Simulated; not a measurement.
Input and command of a calculation (plane waves; scalar-relativistic PAW potentials unless the input names others):

```yaml
crystal:
  lattice:
    - [2.42474235, 0.0, 0.0]
    - [0.0, 2.42474235, 0.0]
    - [0.0, 0.0, 2.42474235]
  atoms:
    - { symbol: Sc, position: [0.0, 0.0, 0.0] }
    - { symbol: In, position: [0.0, 0.5, 0.5] }
    - { symbol: In, position: [0.5, 0.0, 0.5] }
    - { symbol: In, position: [0.5, 0.5, 0.0] }
basis:
  ecutwfc: 420
kpoints:
  mp_grid: { grid: [10, 10, 10] }
hamiltonian:
  xc: pbe
scf:
  occupations: { method: gaussian, width: 0.1 }
  max_iter: 100
output:
  forces: true
  eigenvalues: true
  stress: true
```

```bash
dft run input.yaml --threads 1 --pin off --max-ram 2560MiB --backend cpu --events-out ev --progress --plain --runs-dir out
```

Abridged log:
```
Pseudopotentials: kind: paw
Pseudopotential: Sc, paw, valence charge 11, recommended cutoff 420 eV (normal)
Pseudopotential: In, paw, valence charge 13, recommended cutoff 420 eV (normal)
Functional definition: PBE
Crystal: 4 atoms, lattice volume = 14.256 Å³
Basis set: ecut = 420 eV, 257 PW (Γ), exchange–correlation on 36×36×36 points (8 copies of the dense FFT grid, shifted against one another)
Bands: 30, of which v1, the nominal top of the filled ones, is band 25 counted from 1 (24 counted from 0)
Symmetry: 48 space group operations
Space group: Pm-3m (ITA 221), of the structure as read, at distance tolerance 2.4e-5 Å
k-points: 56 of 1000
Initial density: superposition of atomic densities (neutral atoms: chi_scale 0, normalization atom), corrected by the library's trained network
Initial wavefunctions: pseudopotential atomic-orbital guess
Functional: x = pbe(κ = 0.804, μ = 0.21951497), c = pbe(β = 0.06672455)
SCF iter   1: F=—  HF=-18643.517620 eV  |F-HF|=—  |Δ(HF+E_count)|=         —  Δρ=1.12e0  dr2=8.79e1  ethr=1.77e-3  ⟨swp⟩=35.5  Hψ=30107  notcnv=0
SCF iter   2: F=—  HF=-18604.496449 eV  |F-HF|=—  |Δ(HF+E_count)|=    3.90e1  Δρ=5.87e-1  dr2=3.31e1  ethr=1.77e-3  ⟨swp⟩=20.1  Hψ=15732  notcnv=0  defer=85
SCF iter   3: F=—  HF=-18594.968081 eV  |F-HF|=—  |Δ(HF+E_count)|=    9.53e0  Δρ=2.63e-1  dr2=7.13e0  ethr=1.77e-3  ⟨swp⟩=16.0  Hψ=12890  notcnv=0  defer=105
SCF iter   4: F=—  HF=-18591.379306 eV  |F-HF|=—  |Δ(HF+E_count)|=    3.59e0  Δρ=3.24e-2  dr2=9.38e-2  ethr=1.77e-3  ⟨swp⟩=15.0  Hψ=9937  notcnv=0  defer=75
SCF iter   5: F=—  HF=-18591.396401 eV  |F-HF|=—  |Δ(HF+E_count)|=   1.71e-2  Δρ=9.81e-3  dr2=1.26e-2  ethr=1.88e-4  ⟨swp⟩=7.3  Hψ=7183  notcnv=0  defer=43
SCF iter   6: F=—  HF=-18591.393990 eV  |F-HF|=—  |Δ(HF+E_count)|=   2.41e-3  Δρ=2.29e-3  dr2=3.44e-4  ethr=2.52e-5  ⟨swp⟩=5.2  Hψ=5696  notcnv=0  defer=40
SCF iter   7: F=—  HF=-18591.394089 eV  |F-HF|=—  |Δ(HF+E_count)|=   9.84e-5  Δρ=2.87e-4  dr2=2.88e-6  ethr=6.89e-7  ⟨swp⟩=7.9  Hψ=7888  notcnv=0  defer=40
SCF iter   8: F=—  HF=-18591.393941 eV  |F-HF|=—  |Δ(HF+E_count)|=   1.48e-4  Δρ=1.05e-4  dr2=1.01e-6  ethr=5.76e-9  ⟨swp⟩=11.2  Hψ=11865  notcnv=0  defer=40
SCF iter   9: F=-18591.393940 eV  HF=-18591.393940 eV  |F-HF|=2.54e-8  |Δ(HF+E_count)|=   2.84e-7  Δρ=1.89e-5  dr2=2.37e-8  ethr=2.00e-10  ⟨swp⟩=67.4  Hψ=54945  notcnv=0
SCF 1 converged in 9 iterations: F = -18591.393940 eV  dr2 = 2.37e-8
  Residual-converged pass: ⟨swp⟩=1.1  Hψ=1922  notcnv=0  max |occ|·‖R‖ = 4.7e-6 eV (tolerance 6.7e-6 eV) dr2=2.37e-8  dr2_onsite=1.83e-8  max |Δocc| = 3.1e-8
SCF converged after 9 iterations
Free energy (F): -18591.393940 eV
Harris-Foulkes:  -18591.393940 eV  (|F-HF|=2.54e-8)
Internal energy: -18591.385941 eV  (E = F + TS)
E sigma→0 (E₀):  -18591.389941 eV
Entropy (-TS):   -0.007999 eV (-2.000 meV/atom)
Fermi energy:    85.815806 eV
--- Forces (eV/Å), atoms counted from 1 ---
  atom   1  Sc     0.00000000     0.00000000     0.00000000
  atom   2  In     0.00000000     0.00000000     0.00000000
  atom   3  In     0.00000000     0.00000000     0.00000000
  atom   4  In     0.00000000     0.00000000     0.00000000
--- Stress (GPa, compression-positive) ---
     7024.850894       0.000000       0.000000
        0.000000    7024.850894       0.000000
        0.000000       0.000000    7024.850894
  P = ⅓ Tr σ = 7024.8509 GPa (70248.509 kbar)
```

Question: The run was meant for a cell not far from equilibrium. What should be changed?

Answer: The fault is a lattice far too small (lattice vectors times 0.529). Setting it back cures it. The run converged all the same, with an energy at zero smearing 84.8 eV/atom above the reference's, pressure 7024.85 GPa, largest force 0.000 eV/Å, no gap on the mesh, so convergence alone doesn't show that an input is right. A reference run of the cell with lattice vectors 4.5821 0.0000 0.0000; 0.0000 4.5821 0.0000; 0.0000 0.0000 4.5821 Å and the atoms in their places converged with pressure -1.58 GPa, largest force 0.000 eV/Å, no gap on the mesh.

The run took 9.5 s on 1 thread of Arm Neoverse V1, with other jobs on the host, peak memory 0.31 GiB.